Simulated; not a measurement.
What DFT gives for PdF4

```
F Pd
1.0
     0.00000    4.60199    2.90264
     0.00000   -4.60199    2.90264
     4.65129    0.00000   -2.90264
F Pd
8 2
Direct
  0.28900 0.02500 0.31400
  0.71100 0.97500 0.68600
  0.72500 0.96100 0.18600
  0.77500 0.53900 0.81400
  0.78800 0.50600 0.31600
  0.19000 0.47200 0.68400
  0.22200 0.44000 0.18400
  0.25600 0.03800 0.81600
  0.99500 0.99500 0.00000
  0.74500 0.24500 0.50000
```

Single point with PBE, no spin polarisation. Cutoff 420 eV, PAW datasets, 6×6×6 Γ-centred k mesh, gaussian filling (width 0.0227 eV).

(1) What is the formation energy?

(2) Which orbitals make up the band edges?

(3) Which atom feels the largest force, and which way?

(4) Which element gives electrons and which takes them?

(5) What is the band gap?

Origin: a database entry at a rescaled volume. Caveats: forces this large suggest misplaced atoms in the database entry; atoms or cell far from equilibrium.

Results:

(1) -1.11 eV an atom against the elements' usual phases (free molecules for gases, crystals otherwise, with no correction for O₂ or N₂), so it is bound against them; other compounds may still compete. Relaxing would lower it.

(2) Within 0.7 eV of the edges, the states project mainly on F p (76 %) and Pd d (22 %) below the gap and on Pd d (49 %) and F p (46 %) above it.

(3) The largest is on Pd9 (and as large on other atoms): 4.41 eV/Å, components (0.00, 0.00, 4.41). It makes 89° with the line to a nearest neighbour, F1 at 1.90 Å.

(4) Bader charges in e: Pd +1.79, F -0.47 to -0.42. In the mean Pd gives up most and F takes most.

(5) The gap is 0.67 eV, indirect (the least direct gap found is 0.73 eV).

Time and hardware: the run behind this (10 atoms in its input) took 2.5 min of wall time on one thread (processor not recorded). The program was a development build.
